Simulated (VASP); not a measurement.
A run of VASP 6.6.1 is set up as follows.

Contents of INCAR:

```
PREC = Accurate ; ENCUT = 600
EDIFF = 1E-6 ; ISMEAR = -1
SIGMA = 0.05 ; LREAL = F
LASPH = T ; NELM = 80
ALGO = Normal ; ISIF = 3
LWAVE = F ; LCHARG = F
GGA = PS ; IBRION = 2
NSW = 40 ; EDIFFG = -0.01
PSTRESS = 20
```

KPOINTS

```
regular mesh
0
Gamma
  5 5 5
```

File POSCAR:

```
TaF3
1.0
    3.9012000000      0.0000000000      0.0000000000
    0.0000000000      3.9012000000      0.0000000000
    0.0000000000      0.0000000000      3.9012000000
Ta F
1 3
Direct
    0.0000000000      0.0000000000      0.0000000000
    0.0000000000      0.0000000000      0.5000000000
    0.0000000000      0.5000000000      0.0000000000
    0.5000000000      0.0000000000      0.0000000000
```

Potentials or basis: VASP PAW PBE potentials, release 64 (Ta_pv, F).

The run is started by

```sh
$ cat potpaw_PBE.64/Ta_pv/POTCAR potpaw_PBE.64/F/POTCAR > POTCAR
$ mpirun -np 1 vasp_std > vasp.out
```

Estimate the band gap on the k mesh.

none (metal or under the smearing width).

Predict the relaxed volume.

16.66 Å³/atom.

Predict the relaxed cell.

a = 4.055 Å, b = 4.055 Å, c = 4.055 Å, α = 90.00°, β = 90.00°, γ = 90.00°.

Predict the space group after relaxing (to 0.05 Å).

Pm-3m (No. 221).

Final structure:
```
Ta F
1.0
     4.05455    0.00000    0.00000
     0.00000    4.05455    0.00000
     0.00000    0.00000    4.05455
Ta F
1 3
Cartesian
  0.0000 0.0000 0.0000
  0.0000 0.0000 2.0273
  0.0000 2.0273 0.0000
  2.0273 0.0000 0.0000
```

Caveat: the cell is relaxed towards a set pressure, so the enthalpy falls and the energy may rise; the PAW data sets were made with another functional, which shifts forces and pressure a little. Zero-point motion and thermal expansion aren't in these numbers.

Cost: the PBEsol cell relaxation behind this (4 atoms in its input) needed 28 s of wall time on one MPI rank of Intel Xeon Platinum 8488C (Sapphire Rapids). The host was shared, so the time is rough.
